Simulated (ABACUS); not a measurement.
Crystal: TiSi.

```
Ti Si
1.0
     1.81618   -2.11762    0.00000
     1.81618    2.11762    0.00000
     0.00000    0.00000    3.80393
Ti Si
1 1
Cartesian
  1.8162 0.0000 0.0000
  0.0000 0.0000 1.9020
```

The cell comes from a database or a generator and needn't be the stable form of this composition.

Base run:

- Program: ABACUS 3.10.1
- Functional: r2SCAN
- Potentials or basis: SG15 ONCV 1.2 PBE
- Cutoff: 1361 eV
- Density cutoff: 5442 eV
- Basis: DZP LCAO (the cutoffs set its grid)
- k mesh: 10 × 10 × 7
- Occupations: fermi-dirac, width 0.05 eV
- Spin: no spin polarisation

Its results: band gap on the k mesh none (metal or under the smearing width); pressure 0.2 GPa.

Question: The run is repeated on the same cell with these changes: functional from r2SCAN to PBE. What comes out?

Answer: Band gap on the k mesh none (metal or under the smearing width); pressure 1.9 GPa.

Caveats: the atomic orbitals were generated for these runs and aren't a published set; the basis of atomic orbitals isn't converged, which shifts pressures, moduli and gaps; the potentials were made for another functional, which shifts forces and pressure (some runs).

Wall times with 2 atoms in the input: PBE single point, 4.1 s; r2SCAN single point, 12 s. They ran on 4 MPI ranks of Intel Xeon 6975P-C (Granite Rapids). Launch command: `OMP_NUM_THREADS=1 mpirun -np 4 abacus > log`. This isn't a like-for-like benchmark. The hosts were shared with other jobs.
